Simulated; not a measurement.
LiNbO₃: short molecular dynamics at 450 K

Theory: DFT PBEsol, scalar-relativistic, plane waves, PAW. Settings: plane waves to 420 eV, k-mesh 2×2×2 (shifted by 0.5, 0.5, 0.5 steps), Fermi–Dirac smearing 0.039 eV. The mesh is coarse. No spin polarisation.

20 atoms, starting at 1.00 times the perfect crystal's volume (space group R3c); Langevin thermostat at 450 K (friction 0.02 fs⁻¹), fixed cell; 300 steps of 1.5 fs. The run is short and not equilibrated.

First frame:

```xyz
20
Lattice="5.1346 0.0000 0.0000 0.0000 2.9644 -4.6084 0.0000 5.9289 4.6084" Properties=species:S:1:pos:R:3 pbc="T T T"
Li    0.0307    3.0233   -0.8257
Li    2.4848    7.5379   -0.9948
Li    4.9635    6.1077    1.4192
Li    2.5001    4.5355   -3.0245
Nb    5.0580    0.1375   -0.0425
Nb    2.5517    4.5800   -0.0344
Nb    5.1134    3.1050    2.2821
Nb    2.5444    1.5482   -2.3484
O     4.4930    1.7200    0.8814
O     1.8527    5.9851    0.8667
O     1.5320    3.2387    0.8697
O     3.9051    7.7463    0.8452
O     4.1813    4.3802    0.9438
O     1.4566    2.7862   -3.6697
O     3.4389    5.8033   -1.4507
O     0.8313    1.3101   -1.4686
O     0.6016    4.5327    3.4099
O     3.1843    3.0810   -1.4812
O     0.9262    4.7048   -1.4058
O     3.5058    6.0797    3.0668
```

- Mean temperature over the second half: 443 K
- Mean pressure over the second half (kinetic part included): 2.8 GPa
- Mean potential energy above the perfect crystal (relaxed, at volume ratio 1; besides heat the difference comes from the crystal's own forces of up to 0.11 eV/Å; its own run had another smearing, without effect beside its gap): 69 meV/atom
- Mean-square drift of Li from first to last step (mean shift of all atoms removed): 0.24 Å²
- Mean-square drift of Nb from first to last step (mean shift of all atoms removed): 0.04 Å²
- Mean-square drift of O from first to last step (mean shift of all atoms removed): 0.08 Å²

Pair distribution functions g(r), second half of the run, up to half the cell's height:

```csv
r (Å),Li-O,Nb-O,O-O
1.65,0.0,0.0,0.0
1.75,0.4,0.2,0.0
1.85,2.7,5.1,0.0
1.95,3.1,7.9,0.0
2.05,3.1,5.0,0.0
2.15,2.2,2.5,0.0
2.25,1.4,0.6,0.0
2.35,1.3,0.0,0.0
2.45,1.4,0.0,0.1
```

Along the run (potential energy from its first value; pressure with the kinetic part):

```
t (fs) T (K)  ΔE_pot (meV/atom) P (GPa)
   0.0    428                0.0      1.3
  18.0    323               19.1      2.7
  36.0    366               25.4      3.1
  54.0    444               27.6      2.1
  72.0    572               26.2      3.1
  90.0    459               48.1      0.8
 108.0    594               41.5      2.4
 126.0    450               57.5      5.4
 144.0    425               57.6      6.0
 162.0    555               45.7      3.2
 180.0    602               35.8      5.1
 198.0    534               36.9      2.0
 216.0    376               45.7      1.1
 234.0    428               47.3      1.7
 252.0    400               44.9      3.6
 270.0    476               34.6      1.7
 288.0    547               34.9      4.8
 306.0    421               46.3      4.2
 324.0    372               36.0      3.0
 342.0    336               41.8      0.9
 360.0    509               42.9     -0.1
 378.0    413               53.4      0.4
 396.0    515               58.4      6.8
 414.0    502               48.9      2.8
 432.0    338               53.8      3.3
 450.0    495               46.1      2.2
```

Cost: 1 run of about 55 core-minutes (earlier runs that led there not counted), on Intel Xeon Processor @ 2.50GHz (Skylake/Cascade Lake) (shared hosts).